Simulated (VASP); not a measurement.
# Electronic threshold (eV) for one kind of calculation, how far the need varies

VASP 6.6.1, relaxation of the cell with PBE. Wanted: cell volume within 0.2 %; lattice lengths within 0.1 %; shortest distances from each atom, periodic images included within 0.005 Å.

How a row was found: one setting at a time is tightened, the rest of the input stays as it is, and the loosest value from which all tighter runs agree with the tightest within half of the tolerance is taken.

| Material | Cell volume: electronic threshold (eV) | Lattice lengths: electronic threshold (eV) | Shortest distances from each atom, periodic images included: electronic threshold (eV) |
|---|---|---|---|
| Sc (Fm-3m) | 1e-6 | 1e-6 | 1e-6 |
| PbTe (Fm-3m) | 1e-6 | 1e-6 | 1e-6 |
| CdSe (P6_3mc) | 1e-6 | 1e-5 | ≤ 0.0001 |
| AgCl (Pm-3m) | 1e-5 | 1e-5 | 1e-5 |
| Ni (Fm-3m) | 1e-5 | ≤ 0.0001 | ≤ 0.0001 |
| SnSe (Fm-3m) | 1e-5 | ≤ 0.0001 | ≤ 0.0001 |

A ≤ means that even the loosest run tried was enough; a > means that the value before the tightest run was still off, so the need isn't settled.

Time and hardware: 6 timed runs behind this (PBE relaxation) took 9.4 to 74 min of wall time each (median 20 min), on 1 to 4 MPI ranks of various Intel Xeon processors. Launch command of the longest: `mpirun -np 2 vasp_std > vasp.out`. The hosts were shared, so the times are rough.
